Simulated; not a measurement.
## Stress against strain in LaGa$_{2}$

```xyz
3
Lattice="4.3092 0.0000 0.0000 -2.1546 3.7319 0.0000 0.0000 0.0000 4.4251" Properties=species:S:1:pos:R:3 pbc="T T T"
La    0.0000    0.0000    0.0000
Ga    2.1546    1.2440    2.2125
Ga    0.0000    2.4879    2.2125
```

Atom numbers follow the list: La1, Ga2, Ga3.

The conventional cell has a = 4.309 Å, b = 4.309 Å, c = 4.425 Å, α = 90.00°, β = 90.00°, γ = 120.00°. La (atom 1) is surrounded by 12 Ga at 3.33 Å. Ga (atom 2) is surrounded by 3 Ga at 2.49 Å.

The structure is an experimental refinement, used without relaxation.

No spin–orbit coupling, which matters for the heavy atoms here.

The calculation used an electronic-structure code, DFT, PBEsol, all-electron LAPW, scalar-relativistic.

Settings: a Γ-centred 11×11×9 k mesh, Fermi–Dirac smearing of 0.05 eV, basis error target 0.5 meV/atom, no spin polarisation.

The strain is applied along the Cartesian axes of the cell as listed (the other components stay zero). Fractional coordinates are held (clamped ions).

σ is the change of stress from the unstrained cell, whose pressure is -1.87 GPa (positive in compression); in σ tension is positive, so slopes are stress–strain coefficients at that pressure. In a metal the k mesh adds noise.

Only quantities that a quadratic follows smoothly over the whole series are listed; rougher ones are left out.

```csv
εxx = εyy,σzz (GPa),σxx (GPa)
-0.0200,-1.46,-4.19
-0.0100,-0.69,-1.99
0.0000,0.00,0.00
0.0200,1.16,3.37
```

(1) Fit the series and read off the stiffness at zero strain.

(2) One run, at εxx = εyy = 0.0100, is withheld. Predict its row.

## Answers

(1) Least-squares fits y = p0 + p1 x + p2 x² to the rows give σzz (GPa): p1 = 65.5, p2 = -380; σxx (GPa): p1 = 189, p2 = -1000. So C13 + C23 = 65 GPa and C11 + C12 = 189 GPa, for these axes.

(2) The fits give 0.62, 1.79; the run gave 0.61, 1.78.

Time and hardware: 5 timed runs behind this (inputs of 3 atoms) needed 1.7 to 2.5 min of wall time each (median 1.7 min), on one thread of Arm Neoverse V1. Launch command: `dft run input.yaml --threads 1 --pin off --max-ram 4096MiB --backend cpu --events-out ev --progress --plain --runs-dir out`. The hosts were shared, and the program was a development build.
